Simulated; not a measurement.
Debugging a projected density of states of SnS, space group Cmcm (the Python package of the program (0.2.0)).

`run_pdos.py`:
```python
# -*- coding: utf-8 -*-
"""Which atoms and shells make the states of SnS."""

import sys

import dft
import numpy as np


def main():
    lattice = dft.Lattice.of(
        [2.074, -5.74, 0.0],
        [2.074, 5.74, 0.0],
        [0.0, 0.0, 4.177],
    )
    sites = [
        ("Sn", [0.88, 0.12, 0.25]),
        ("Sn", [0.12, 0.88, 0.75]),
        ("S", [0.651, 0.349, 0.25]),
        ("S", [0.349, 0.651, 0.75]),
    ]
    structure = dft.Crystal(lattice=lattice)
    for symbol, position in sites:
        structure = structure.atom(symbol, position)

    job = structure.calculation()
    job = job.functional("pbesol")
    job = job.basis(35 * dft.Ry)
    job = job.kpoints(mesh=(5, 5, 5))
    job.occupations(dft.OccupationsMethod.FIXED)
    job = job.scf(extra_bands=14)
    job = job.density_of_states(projected=True, method="smearing", broadening_width=0.15, energy_step=0.1)
    try:
        outcome = job.run(threads=1)
    except dft.NonConvergedError as error:
        sys.exit(f"no convergence: {error}")
    except dft.RefusalError as error:
        sys.exit(f"input refused: {error}")
    report = outcome.report

    dos = outcome.density_of_states()
    energy = np.asarray(dos.energies_ev) - dos.fermi_ev
    curves = {}
    for site in outcome.projected_density_of_states().sites:
        for shell in site.shells:
            weight = sum(np.sum(curve.g_bin_mean_per_ev, axis=0) for curve in shell.curves)
            name = f"{site.species} {shell.label}"
            curves[name] = curves.get(name, 0) + weight

    step = energy[1] - energy[0]
    windows = [(-6, -3), (-3, 0), (0, 6)]
    print("states by shell in windows of E - E_F (eV):", windows)
    for name, g in curves.items():
        print(f"{name:8s}", " ".join(f"{step * g[(energy >= a) & (energy < b)].sum():8.3f}" for a, b in windows))
    filled = (energy < 0) & (energy > -6)
    for name, g in curves.items():
        if g[filled].sum() * step > 0.5:
            print(f"centre of {name}: {np.average(energy[filled], weights=g[filled]):.2f} eV")


if __name__ == "__main__":
    main()
```

Output of `python run_pdos.py`:
```text
input refused: YAML parse error: `scf.occupations.method` is required: fixed only where the cell keeps a band gap throughout the run, explicit beside scf.occupations.values (under evaluate: without them), else a smearing such as fermi_dirac (scf.occupations.width is optional; its entry in the input reference gives the default)
```

What is wrong, and how is it mended?

The fault: each step returns a new calculation, and this one's result is thrown away. The change:

```diff
--- before
+++ after
@@ -29,3 +29,3 @@
     job = job.kpoints(mesh=(5, 5, 5))
-    job.occupations(dft.OccupationsMethod.FIXED)
+    job = job.occupations(dft.OccupationsMethod.FIXED)
     job = job.scf(extra_bands=14)
```

After the fix:

Running `python run_pdos.py` prints:
```text
states by shell in windows of E - E_F (eV): [(-6, -3), (-3, 0), (0, 6)]
Sn 5S       0.609    0.846    0.350
Sn 5P       1.139    1.582    7.301
Sn 4D       0.004    0.013    0.004
S 3S        0.164    0.098    0.371
S 3P        2.105    6.168    2.402
centre of Sn 5S: -2.92 eV
centre of Sn 5P: -2.73 eV
centre of S 3P: -2.28 eV
```

What to keep in mind:
- Along an axis with an odd division the mesh misses the point at one half; a gap read on a finite mesh is an upper bound on this functional's gap.
- Semilocal gaps usually lie well under measured ones.
- With fixed filling the reported Fermi level is the top filled level among the k-points of the SCF.
- Of the deposited cell: it was measured well above room temperature.
- This is a high-temperature or high-pressure form, not the ambient phase.
- The crystal has a gap of about 0.94 eV on the mesh; any density of states at or just above the Fermi level is the tail of the broadening.
- The structure is a deposited one; some such entries were measured under pressure or heat, so a shift against it needn't be the functional's error alone.
- Curves are summed over the cell's atoms. Only shells that the potentials hold have channels, so projections don't add up to the total, least of all where a shell is missing (p of most metals); heights and places of peaks move with the mesh.
- The density of states is complete only as far up as bands were computed.
- A band centre counts only the states inside the window taken.
- The whole script took 5.5 s on 1 thread of Arm Neoverse V2, with other jobs on the host, peak memory 0.45 GiB.

(A comment or docstring line of the script was reworded after the run, the code is as it ran; lines on the test bed's own set-up are left out of the output.)
